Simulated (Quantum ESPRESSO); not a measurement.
**LaSb under changes of volume**

One of the cells (34.170 Å³/atom); the others are scaled copies at fixed shape and fractional positions:

```
La Sb
1.0
     0.00000    3.24500    3.24500
     3.24500    0.00000    3.24500
     3.24500    3.24500    0.00000
La Sb
1 1
Direct
  0.00000 0.00000 0.00000
  0.50000 0.50000 0.50000
```

```yaml
Program: Quantum ESPRESSO 7.5
Functional: LDA
Potentials_or_basis: GBRV 1.5 LDA
Cutoff: 612 eV
Density_cutoff: 4898 eV
k_mesh: 7 × 7 × 7
Occupations: fermi-dirac, width 0.05 eV
Spin: no spin polarisation
```

| volume (Å³/atom) | energy over the lowest point (meV/atom) | pressure (GPa) |
| --- | --- | --- |
| 32.120 | ? | ? |
| 32.803 | 0.00 | -0.1 |
| 33.487 | 2.44 | -1.3 |
| 34.170 | 9.89 | -2.4 |
| 34.853 | 21.78 | -3.4 |
| 35.537 | 37.61 | -4.3 |
| 36.220 | 57.02 | -5.1 |

Q: What does the run at 32.120 Å³/atom give?

A: Energy over the lowest point 3.08 meV/atom; pressure 1.3 GPa.

Worked out: A Birch-Murnaghan fit of order 3 (a polynomial in V^(-2/3)) to the other rows has its minimum at 32.83 Å³/atom with B0 = V·E''(V) = 63 GPa and B' = 4.5. It gives 3.13 meV/atom at 32.120 Å³/atom, against the run's 3.08, and -dE/dV = 1.4 GPa, against 1.3.

Energies are extrapolated to zero smearing.

Timing: 7 timed runs behind this (LDA single point; inputs of 2 atoms) took 23 to 27 s of wall time each (median 24 s), on 2 MPI ranks of Arm Neoverse V1. Launch command: `OMP_NUM_THREADS=1 mpirun -n 2 pw.x -nk 2 -in pw.in > pw.out`. The hosts were shared, so the times are rough.
